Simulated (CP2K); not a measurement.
# FeO (Wuestite) (R-3m) in CP2K: single point with PBEsol

Aim: the single point of FeO (Wuestite) with PBEsol.

All numbers are computed with CP2K 2026.2; they aren't measurements. Logs are shortened: lines on timing, memory, paths and dates and some standing lists are left out, and cuts for length are marked.

### 1 The structure

Symmetry: R-3m, No. 166, trigonal system. The conventional cell has a = 3.038 Å, b = 3.038 Å, c = 7.559 Å, α = 90.00°, β = 90.00°, γ = 120.00°. Fe (site symmetry -3m) has 6 O at 2.16 Å as nearest neighbours. O (site symmetry -3m) has 6 Fe at 2.16 Å as nearest neighbours.

### 2 Single point, PBEsol, collinear spin, ferromagnetic start

Contents of feo_scf.inp:

```
&GLOBAL
  PROJECT feo_scf
  RUN_TYPE ENERGY_FORCE
  PRINT_LEVEL LOW
&END GLOBAL
&FORCE_EVAL
  METHOD QS
  STRESS_TENSOR ANALYTICAL
  &DFT
    BASIS_SET_FILE_NAME BASIS_MOLOPT_UZH
    POTENTIAL_FILE_NAME POTENTIAL_UZH
    UKS T
    MULTIPLICITY 5
    &MGRID
      CUTOFF 600
      REL_CUTOFF 60
      NGRIDS 5
    &END MGRID
    &QS
      METHOD GPW
      EPS_DEFAULT 1.0E-10
    &END QS
    &KPOINTS
      SCHEME MONKHORST-PACK 11 11 11
      GAMMA_CENTERED T
      SYMMETRY T
      SYMMETRY_BACKEND SPGLIB
    &END KPOINTS
    &SCF
      SCF_GUESS ATOMIC
      EPS_SCF 1.0E-6
      MAX_SCF 150
      ADDED_MOS 13 17
      CHOLESKY OFF
      EPS_EIGVAL 1.0E-7
      &DIAGONALIZATION ON
        ALGORITHM STANDARD
      &END DIAGONALIZATION
      &MIXING ON
        METHOD PULAY_MIXING
        ALPHA 0.4
        BETA 1.5
        NBUFFER 6
      &END MIXING
      &SMEAR ON
        METHOD FERMI_DIRAC
        ELECTRONIC_TEMPERATURE 580.23
      &END SMEAR
    &END SCF
    &XC
      &XC_FUNCTIONAL
        &PBE
          PARAMETRIZATION PBESOL
        &END PBE
      &END XC_FUNCTIONAL
    &END XC
    &PRINT
      &KPOINTS ON
      &END KPOINTS
      &MULLIKEN ON
      &END MULLIKEN
      &MO ON
        ENERGIES T
        OCCUPATION_NUMBERS T
        &EACH
          QS_SCF 0
        &END EACH
        ADD_LAST NUMERIC
      &END MO
      &LOWDIN ON
      &END LOWDIN
      &HIRSHFELD ON
        SHAPE_FUNCTION DENSITY
      &END HIRSHFELD
      &E_DENSITY_CUBE ON
        STRIDE 2
      &END E_DENSITY_CUBE
      &V_HARTREE_CUBE ON
        STRIDE 2
      &END V_HARTREE_CUBE
      &ELF_CUBE ON
        STRIDE 2
      &END ELF_CUBE
    &END PRINT
  &END DFT
  &SUBSYS
    &CELL
      A 3.0698575869 0.0000000000 0.0000000000
      B 1.5669755359 2.6398131134 0.0000000000
      C 1.5669755359 0.8921008064 2.4845058714
      PERIODIC XYZ
    &END CELL
    &COORD
      SCALED
      Fe  0.0000000000 0.0000000000 0.0000000000
      O   0.5000000000 0.5000000000 0.5000000000
    &END COORD
    &KIND Fe
      BASIS_SET TZVP-MOLOPT-PBE-GTH-q16
      POTENTIAL GTH-PBE-q16
      MAGNETIZATION 4.5
    &END KIND
    &KIND O
      BASIS_SET TZVP-MOLOPT-PBE-GTH-q6
      POTENTIAL GTH-PBE-q6
    &END KIND
    &PRINT
      &ATOMIC_COORDINATES ON
      &END ATOMIC_COORDINATES
      &CELL ON
      &END CELL
    &END PRINT
  &END SUBSYS
  &PRINT
    &FORCES ON
    &END FORCES
    &STRESS_TENSOR ON
    &END STRESS_TENSOR
  &END PRINT
&END FORCE_EVAL
```

Potentials or basis: POTENTIAL_UZH Fe GTH-PBE-q16, O GTH-PBE-q6; TZVP-MOLOPT-PBE-GTH basis.

Launch:

```console
$ OMP_NUM_THREADS=1 cp2k.psmp -i feo_scf.inp -o feo_scf.out
```

feo_scf.out:

```text

 CP2K| version string:                                       CP2K version 2026.2
 CP2K| Input file name                                               feo_scf.inp

 GLOBAL| Force Environment number                                              1
 GLOBAL| Basis set file name                                    BASIS_MOLOPT_UZH
 GLOBAL| Potential file name                                       POTENTIAL_UZH
 GLOBAL| MM Potential file name                                     MM_POTENTIAL
 GLOBAL| Coordinate file name                                      __STD_INPUT__
 GLOBAL| Method name                                                        CP2K
 GLOBAL| Project name                                                    feo_scf
 GLOBAL| Run type                                                   ENERGY_FORCE
 GLOBAL| FFT library                                                       FFTW3
[... 8 lines left out ...]
 GLOBAL| CPU model name                                                  UNKNOWN

 CELL| Volume [angstrom^3]:                                            20.134064
 CELL| Vector a [angstrom]:       3.070     0.000     0.000   |a| =     3.069858
 CELL| Vector b [angstrom]:       1.567     2.640     0.000   |b| =     3.069858
 CELL| Vector c [angstrom]:       1.567     0.892     2.485   |c| =     3.069858
 CELL| Angle (b,c), alpha [degree]:                                    59.306913
 CELL| Angle (a,c), beta  [degree]:                                    59.306913
 CELL| Angle (a,b), gamma [degree]:                                    59.306913
 CELL| Numerically orthorhombic:                                              NO
 CELL| Periodicity                                                           XYZ

 CELL_REF| Volume [angstrom^3]:                                        20.134064
 CELL_REF| Vector a [angstrom     3.070     0.000     0.000   |a| =     3.069858
 CELL_REF| Vector b [angstrom     1.567     2.640     0.000   |b| =     3.069858
 CELL_REF| Vector c [angstrom     1.567     0.892     2.485   |c| =     3.069858
 CELL_REF| Angle (b,c), alpha [degree]:                                59.306913
 CELL_REF| Angle (a,c), beta  [degree]:                                59.306913
 CELL_REF| Angle (a,b), gamma [degree]:                                59.306913
 CELL_REF| Numerically orthorhombic:                                          NO
 CELL_REF| Periodicity                                                       XYZ
[... 9 lines left out ...]
 TOTAL NUMBERS AND MAXIMUM NUMBERS

  Total number of            - Atomic kinds:                                   2
                             - Atoms:                                          2
                             - Shell sets:                                     2
                             - Shells:                                        18
                             - Primitive Cartesian functions:                 11
                             - Cartesian basis functions:                     59
                             - Spherical basis functions:                     52

  Maximum angular momentum of- Orbital basis functions:                        3
                             - Local part of the GTH pseudopotential:          2
                             - Non-local part of the GTH pseudopotential:      3

 MODULE QUICKSTEP: ATOMIC COORDINATES IN ANGSTROM

   Atom Kind Element         X             Y             Z       Z(eff)     Mass
      1    1 Fe   26      0.000000      0.000000      0.000000  16.0000  55.8450
      2    2 O     8      3.101904      1.765957      1.242253   6.0000  15.9994

 SCF PARAMETERS         Density guess:                                    ATOMIC
                        --------------------------------------------------------
                        max_scf:                                             150
                        max_scf_history:                                       0
                        max_diis:                                              4
[... 5 lines left out ...]
                        --------------------------------------------------------
                        level_shift [a.u.]:                             0.000000
                        added MOs                                        13   17
                        --------------------------------------------------------
                        Mixing method:                              PULAY_MIXING
                                                charge density mixing in g-space
                        --------------------------------------------------------
[... 9 lines left out ...]
 *******************************************************************************
 BRILLOUIN| K-point scheme                                        Monkhorst-Pack
 BRILLOUIN| K-Point grid                                            11   11   11
 BRILLOUIN| Gamma-centered k-point mesh                                     ON
 BRILLOUIN| K-point symmetry accuracy                               0.100000E-05
 BRILLOUIN| K-Point point group symmetrization                                ON
 BRILLOUIN| Symmetry backend                                             SPGLIB
 BRILLOUIN| Symmetry reduction method                                    SPGLIB
 BRILLOUIN| Wavefunction type                                            COMPLEX
[... 58 lines left out ...]

 Number of orbital functions:                                                 52
 Number of independent orbital functions:                                     52

 SCF WAVEFUNCTION OPTIMIZATION

  Step     Update method      Time    Convergence         Total energy    Change
  ------------------------------------------------------------------------------
     1 NoMix/Diag. 0.40E+00   12.5     1.20491534      -139.9025931591 -1.40E+02
     2 Pulay/Diag. 0.40E+00   10.7     0.06527951      -139.7631735521  1.39E-01
     3 Pulay/Diag. 0.40E+00   10.7     0.02020195      -139.4149027742  3.48E-01
     4 Pulay/Diag. 0.40E+00   10.6     0.01052370      -139.4209571117 -6.05E-03
     5 Pulay/Diag. 0.40E+00   10.7     0.00494866      -139.3518935969  6.91E-02
     6 Pulay/Diag. 0.40E+00   10.8     0.00354670      -139.4122246106 -6.03E-02
     7 Pulay/Diag. 0.40E+00   10.7     0.00074973      -139.4060007512  6.22E-03
     8 Pulay/Diag. 0.40E+00   10.4     0.00067708      -139.4104424910 -4.44E-03
     9 Pulay/Diag. 0.40E+00   10.3     0.00011638      -139.4085841409  1.86E-03
    10 Pulay/Diag. 0.40E+00   10.3     0.00003166      -139.4094003421 -8.16E-04
    11 Pulay/Diag. 0.40E+00   10.7     0.00000865      -139.4096667774 -2.66E-04
    12 Pulay/Diag. 0.40E+00   10.8     0.00000772      -139.4096576848  9.09E-06
    13 Pulay/Diag. 0.40E+00   10.8     0.00000134      -139.4096506775  7.01E-06
    14 Pulay/Diag. 0.40E+00   10.8     0.00000012      -139.4096566888 -6.01E-06

  *** SCF run converged in    14 steps ***

  Electronic density on regular grids:        -21.9999999865        0.0000000135
  Core density on regular grids:               21.9999999995       -0.0000000005
  Total charge density on r-space grids:        0.0000000130
  Total charge density g-space grids:           0.0000000130

  Overlap energy of the core charge distribution:               0.00000000000000
  Self energy of the core charge distribution:               -242.16844993214596
  Core Hamiltonian energy:                                     68.04988140909916
  Hartree energy:                                              51.31269709118079
  Exchange-correlation energy:                                -16.60337207674671
  Electronic entropic energy:                                  -0.00041318017214
  Fermi energy:                                                 0.41684825561395

  Total energy:                                              -139.40965668875040
  Total energy (extrapolated to T->0):                       -139.40945009866434

 MO| ALPHA EIGENVALUES AND OCCUPATION NUMBERS FOR K POINT 1
 MO|
 MO|  Index      Eigenvalue [a.u.]        Eigenvalue [eV]             Occupation
 MO|      1              -2.893897             -78.746955               1.000000
 MO|      2              -1.649367             -44.881561               1.000000
 MO|      3              -1.647291             -44.825057               1.000000
 MO|      4              -1.647291             -44.825057               1.000000
 MO|      5              -0.309461              -8.420870               1.000000
 MO|      6               0.086423               2.351682               1.000000
[... 439 lines left out ...]
 MO|     25               2.029452              55.224189               0.000000
 MO|     26               2.069850              56.323481               0.000000
 MO| Sum:                                                               9.000000
 MO| E(Fermi):            0.416848 a.u.         11.343018 eV
 MO| Band gap:            0.098089 a.u.          2.669132 eV

 [... the levels of further k-points ...]

  Integrated spin density:                                          4.0015558577
  Integrated absolute spin density:                                 4.0148638438

 The sum of alpha and beta density is written in Cube    file format to the file:

 feo_scf-ELECTRON_DENSITY-1_0.cube

 The spin density is written in Cube    file format to the file:

 feo_scf-SPIN_DENSITY-1_0.cube

 !-----------------------------------------------------------------------------!
                     Mulliken Population Analysis

 #  Atom  Element  Kind  Atomic population (alpha,beta) Net charge  Spin moment
       1     Fe       1         9.224761     5.453413     1.321826     3.771349
       2     O        2         3.776017     3.545810    -1.321826     0.230207
 # Total charge and spin       13.000778     8.999222    -0.000000     4.001556

 !-----------------------------------------------------------------------------!

 !-----------------------------------------------------------------------------!
                           Hirshfeld Charges

  #Atom  Element  Kind  Ref Charge     Population       Spin moment  Net charge
      1       Fe     1      16.000    9.704   6.064            3.640      0.232
      2       O      2       6.000    3.297   2.935            0.362     -0.232

  Total Charge                                                           -0.000
 !-----------------------------------------------------------------------------!

 LOWDIN POPULATION ANALYSIS

 #  Atom  Element  Kind  Atomic population (alpha,beta) Net charge  Spin moment
       1     Fe       1        10.102621     6.436136    -0.538758     3.666485
       2     O        2         2.898156     2.563086     0.538758     0.335070
 # Total charge and spin       13.000778     8.999222    -0.000000     4.001556

               ----- ELF is computed on the real space grid -----

 ELF is written in Cube    file format to the file:

 feo_scf-ELF_S1-1_0.cube

 ELF is written in Cube    file format to the file:

 feo_scf-ELF_S2-1_0.cube

 ENERGY| Total FORCE_EVAL ( QS ) energy [hartree]           -139.409655278995359

 FORCES| Atomic forces [hartree/bohr]
 FORCES|   Atom     x               y               z               |f|
 FORCES|      1 -1.29625990E-14  3.53855266E-15 -4.95910718E-14   5.13792247E-14
 FORCES|      2  6.23885040E-15 -1.24472280E-14 -2.02432212E-14   2.45691828E-14
 FORCES| Sum    -6.72374857E-15 -8.90867533E-15 -6.98342930E-14
 FORCES| Total atomic force                                       7.07205895E-14

 STRESS| Analytical stress tensor [bar]
 STRESS|                        x                   y                   z
 STRESS|      x       -8.85046803776E+04  -3.60615759086E+03  -2.53672605829E+03
 STRESS|      y       -3.60615759086E+03  -8.42235264199E+04  -1.44419453122E+03
 STRESS|      z       -2.53672605829E+03  -1.44419453122E+03  -8.31863889819E+04
 STRESS| 1/3 Trace                                            -8.53048652598E+04
 STRESS| Determinant                                          -6.18304073128E+14

 STRESS| Eigenvectors and eigenvalues of the analytical stress tensor [bar]
 STRESS|                        1                   2                   3
 STRESS| Eigenvalues  -9.15736318175E+04  -8.21704856050E+04  -8.21704783569E+04
 STRESS|      x           0.820746744349     -0.314640181851     -0.476839949674
 STRESS|      y           0.467263914030      0.849943839952      0.243433571171
 STRESS|      z           0.328693194766     -0.422607412254      0.844608642403
```

Wall time 3 min (1 thread of Arm Neoverse V2, shared host); peak memory 0.4 GiB.

What came out:

```
Free energy       : -3793.5296 eV
Pressure          : -8.5 GPa
Net moment        : 4.00 μB per cell
Absolute moment   : 4.01 μB per cell
Site moments      : Fe +3.77; O +0.23 μB
Mulliken charges  : Fe +1.32; O -1.32 e
Hirshfeld charges : Fe +0.23; O -0.23 e
```

Stress tensor (GPa, compression positive):
```
-8.85 -0.36 -0.25
-0.36 -8.42 -0.14
-0.25 -0.14 -8.32
```

Caveat: Mulliken charges move with the basis; the potentials were made for another functional, which shifts forces and pressure; the basis of atomic orbitals isn't converged, which shifts pressures, moduli and gaps; a cell with one magnetic atom can't hold antiferromagnetic order, which such compounds often take.

### 3 The reference run

An earlier run on the cell as given: functional PBEsol; potentials or basis POTENTIAL_UZH Fe GTH-PBE-q16, O GTH-PBE-q6; TZVP-MOLOPT-PBE-GTH basis; density cutoff 8163 eV; k mesh 11 × 11 × 11; occupations fermi-dirac, width 0.05 eV; collinear spin, ferromagnetic start; starting moments [3.0, 0.0] μB.

* Pressure: -8.5 GPa
* Net moment: 4.00 μB per cell
* Absolute moment: 4.01 μB per cell
* Site moments: Fe +3.77; O +0.23 μB
* Mulliken charges: Fe +1.32; O -1.32 e
* Hirshfeld charges: Fe +0.23; O -0.23 e
